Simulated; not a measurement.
# GeAs: a single-point run

The task is a single-point run on GeAs. The structure is shown as the input types it.

Computed with an electronic-structure code (DFT, PBE, PAW with the program's default frozen-core files, scalar-relativistic, unless a step's input says otherwise).

2 further runs of the same task are left out: 2 that didn't finish.

## 1. Starting point

Symmetry: I4mm, No. 107, tetragonal system. The conventional cell has a = 3.715 Å, b = 3.715 Å, c = 5.832 Å, α = 90.00°, β = 90.00°, γ = 90.00°. Ge (site symmetry 4mm) has 5 As at 2.12 to 2.74 Å as nearest neighbours. As (site symmetry 4mm) is surrounded by 5 Ge at 2.12 to 2.74 Å.

Structure file:

```
Ge As
1.0
    -1.85750    1.85750    2.91600
     1.85750   -1.85750    2.91600
     1.85750    1.85750   -2.91600
Ge As
1 1
Cartesian
  0.0000 0.0000 0.1449
  0.0000 0.0000 2.2696
```

## 2. Running it

Contents of input.yaml:

```yaml
crystal:
  lattice:
    - [-1.8575, 1.8575, 2.916]
    - [1.8575, -1.8575, 2.916]
    - [1.8575, 1.8575, -2.916]
  atoms:
    - { symbol: Ge, position: [0.02484, 0.02484, 0.0] }
    - { symbol: As, position: [0.38916, 0.38916, 0.0] }
kpoints:
  mp_grid: { grid: [11, 11, 11] }
scf:
  occupations: { method: fermi_dirac, width: 1.0 }
  max_iter: 50
hamiltonian:
  xc: pbe
  pseudopotentials: { kind: paw }
output:
  forces: true
  stress: true
  eigenvalues: true
  efg: { contact_densities: true }
  populations: true
```

Launch:

```
$ dft run input.yaml --threads 1 --pin off --max-ram 2048MiB --backend cpu --events-out ev --progress --plain --runs-dir out
```

**Question.** How will this run end, and is anything wrong with its input?

This run ends as converged. It gives a pressure of 19 GPa and a largest force of 4.9 eV/Å, which is large; a structure far from rest gives such values too, whatever the setting.

In the input, scf.occupations.width is 1.0. A smearing of this width stands for electrons at many thousands of kelvin; it empties bonding states and fills antibonding ones. A Fermi-Dirac width of 1 eV is an electron temperature of 11600 K.

Run again and compare: set scf.occupations.width to 0.05.

Time and hardware: of two timed runs behind this (inputs of 2 atoms), the shorter needed 14 s of wall time and the longer 18 s, on one thread of Arm Neoverse V1. The hosts were shared with other jobs. The program was a development build.
